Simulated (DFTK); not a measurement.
# HgS (F-43m) in DFTK: reference runs

Reference runs on HgS: the cell as given.

Program: DFTK 0.8.2. These are calculated values, not measurements. Logs are shortened: lines on timing, memory, paths and dates and some standing lists are left out, and cuts for length are marked.

### 1 The crystal as given

It takes space group F-43m (No. 216, cubic). Conventional cell: a = 5.852 Å, b = 5.852 Å, c = 5.852 Å, α = 90.00°, β = 90.00°, γ = 90.00°. Around Hg (site symmetry -43m) lie 4 S at 2.53 Å. S (site symmetry -43m) is surrounded by 4 Hg at 2.53 Å.

Measurements of this composition are mostly on another form, of space group No. 152.

### 2 Single point, PBE

The input, run.jl:

```julia
using DFTK
using PseudoPotentialData
using Unitful, UnitfulAtomic
using LinearAlgebra, Printf
include("save.jl")
disable_threading()

# lattice vectors are the columns
lattice = austrip(1u"Å") * [           0.0        2.92585        2.92585;
                  2.92585            0.0        2.92585;
                  2.92585        2.92585            0.0]
symbols   = [:Hg, :S]
positions = [[0.0, 0.0, 0.0],
             [0.75, 0.75, 0.75]]
pseudopotentials = PseudoFamily("dojo.nc.sr.pbe.v0_4_1.standard.upf")
elements = Dict(s => ElementPsp(s, pseudopotentials) for s in unique(symbols))
atoms    = [elements[s] for s in symbols]

build_model(lattice, positions; symmetries=true) =
    model_DFT(lattice, atoms, positions;
              functionals=PBE(),
              temperature=austrip(0.05u"eV"),
              smearing=Smearing.FermiDirac(),
              symmetries)
Ecut  = 39.0  # hartree
kgrid = [8, 8, 8]
tol   = 1e-6
to_GPa = ustrip(uconvert(u"GPa", 1u"hartree/bohr^3"))

model = build_model(lattice, positions)
basis = PlaneWaveBasis(model; Ecut, kgrid)
display(basis)
scfres = self_consistent_field(basis;
                               tol,
                               nbandsalg=AdaptiveBands(model; n_bands_converge=18))
display(scfres.energies)
@printf "Fermi level: %.6f eV\n" ustrip(auconvert(u"eV", something(scfres.εF, NaN)))
forces = compute_forces_cart(scfres)
println("Forces (eV/Å)")
for (s, f) in zip(symbols, forces)
    @printf "%-3s %12.6f %12.6f %12.6f\n" s ustrip.(auconvert.(u"eV/Å", f))...
end
stress = compute_stresses_cart(scfres)
println("Stress (GPa)")
display(round.(stress * to_GPa; digits=4))
println("Levels at the first k-point (eV): ", round.(ustrip.(auconvert.(u"eV", scfres.eigenvalues[1][1:scfres.n_bands_converge])); digits=4))
save_scf!(scfres; forces, stress)
```

Potentials or basis: dojo.nc.sr.pbe.v0_4_1.standard.upf (PBE).

Started as:

```bash
julia --threads=1 run.jl  # save.jl only writes the numbers to a file and isn't shown; printed stress counts tension as positive; times include loading and compiling
```

The log of the run:

```text
PlaneWaveBasis discretization:

    Ecut                 : 39.0 Ha
    fft_size             : (45, 45, 45), 91125 total points
    kgrid                : MonkhorstPack([8, 8, 8])
    num.   red. kpoints  : 512
    num. irred. kpoints  : 43

    Discretized Model(gga_x_pbe+gga_c_pbe, 3D):
        lattice (in Bohr)    : [0         , 5.52906   , 5.52906   ]
                               [5.52906   , 0         , 5.52906   ]
                               [5.52906   , 5.52906   , 0         ]
        unit cell volume     : 338.05 Bohr³

        atoms                : HgS
        pseudopot. family    : PseudoFamily("dojo.nc.sr.pbe.v0_4_1.standard.upf")

        num. electrons       : 26
        spin polarization    : none
        temperature          : 0.0018375 Ha
        smearing             : DFTK.Smearing.FermiDirac()

        terms                : Kinetic()
                               AtomicLocal()
                               AtomicNonlocal()
                               Ewald(nothing)
                               PspCorrection()
                               Hartree()
                               Xc(gga_x_pbe, gga_c_pbe)
                               Entropy()
n     Energy            log10(ΔE)   log10(Δρ)   Diag   Δtime
---   ---------------   ---------   ---------   ----   ------
  1   -177.6337899060                   -0.96    5.1    30.6s
  2   -177.6586603669       -1.60       -1.32    1.5    15.6s
  3   -177.6658175323       -2.15       -1.88    3.1    19.1s
  4   -177.6658620542       -4.35       -2.23    1.2    13.8s
  5   -177.6658749247       -4.89       -2.93    2.0    18.7s
  6   -177.6658759334       -6.00       -3.45    2.2    18.5s
  7   -177.6658760499       -6.93       -3.98    2.3    21.2s
  8   -177.6658760559       -8.22       -4.37    2.2    15.2s
  9   -177.6658760593       -8.48       -5.06    2.1    18.5s
 10   -177.6658760594       -9.88       -5.64    2.3    16.1s
 11   -177.6658760594      -11.22       -6.06    2.5    15.8s
Energy breakdown (in Ha):
    Kinetic             51.5782890
    AtomicLocal         -162.9904496
    AtomicNonlocal      7.6295293
    Ewald               -99.0885615
    PspCorrection       3.0374566
    Hartree             52.9585720
    Xc                  -30.7906891
    Entropy             -0.0000228

    total               -177.665876059392
Fermi level: 5.218830 eV
Forces (eV/Å)
Hg      0.000000     0.000000     0.000000
S       0.000000     0.000000     0.000000
Stress (GPa)
3×3 StaticArraysCore.SMatrix{3, 3, Float64, 9} with indices SOneTo(3)×SOneTo(3):
 -4.1698   0.0      0.0
  0.0     -4.1698   0.0
  0.0      0.0     -4.1698
Levels at the first k-point (eV): [-109.2657, -57.6071, -57.6071, -57.6071, -8.122, -1.9308, -1.9308, -1.9308, -1.0169, -1.0169, 4.7098, 5.1613, 5.1613, 5.1613, 11.1649, 11.1649, 11.1649, 15.1274]
```

Wall time 7 min (1 thread of AMD EPYC 7R43 (Zen 3), shared host); peak memory 2 GiB.

Results:

```
Free energy            : -4834.5348 eV
Pressure               : 4.2 GPa
Band gap on the k mesh : none (metal or under the smearing width)
```

Levels at points of the mesh, in eV from the Fermi level:
```csv
k point,band 9,band 10,band 11,band 12,band 13,band 14,band 15,band 16,band 17,band 18
"(0.00, 0.00, 0.00)",-6.24,-6.24,-0.51,-0.06,-0.06,-0.06,5.95,5.95,5.95,9.91
"(-0.50, 0.00, 0.00)",-6.16,-5.83,-5.57,-1.03,-1.03,1.54,6.69,6.69,6.87,10.10
"(-0.50, -0.50, 0.00)",-6.08,-5.80,-4.92,-2.39,-2.39,3.17,3.38,8.46,10.19,10.19
```
